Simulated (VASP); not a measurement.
Input of a VASP 6.6.1 run:

Contents of INCAR:

```
SYSTEM = TeRh
  PREC = Accurate
  ENCUT = 520
  EDIFF = 1E-6
  ISMEAR = 0
  SIGMA = 0.1
  LREAL = .FALSE.
  LASPH = .TRUE.
  NELM = 60
  ALGO = Fast
  ISIF = 2
  LWAVE = .FALSE.
  LCHARG = .FALSE.
```

KPOINTS

```
Automatic mesh
0
G
  8 8 5
  0 0 0
```

File POSCAR:

```
TeRh
1.0
    3.9900000000      0.0000000000      0.0000000000
   -1.9950000000      3.4554413611      0.0000000000
    0.0000000000      0.0000000000      5.6600000000
Te Rh
2 2
Direct
    0.6666666667      0.3333333333      0.7500000000
    0.3333333333      0.6666666667      0.2500000000
    0.0000000000      0.0000000000      0.5000000000
    0.0000000000      0.0000000000      0.0000000000
```

Potentials or basis: VASP PAW LDA potentials, release 64 (Te, Rh_pv).

Launch:

```console
$ cat potpaw_LDA.64/Te/POTCAR potpaw_LDA.64/Rh_pv/POTCAR > POTCAR
$ mpirun -np 1 vasp_std > vasp.out
```

Estimate the band gap on the k mesh.

none (metal or under the smearing width).

Predict the pressure.

-3.0 GPa.

Stress tensor (GPa, compression positive):
```
-2.28  0.00  0.00
 0.00 -2.28  0.00
 0.00  0.00 -4.50
```

The run has no spin-orbit coupling, so splittings on Te are missing.

Cost: the LDA single point behind this (4 atoms in its input) took 32 s (wall time) on one MPI rank of AMD EPYC 9R14 (Zen 4). The host was shared with other jobs.
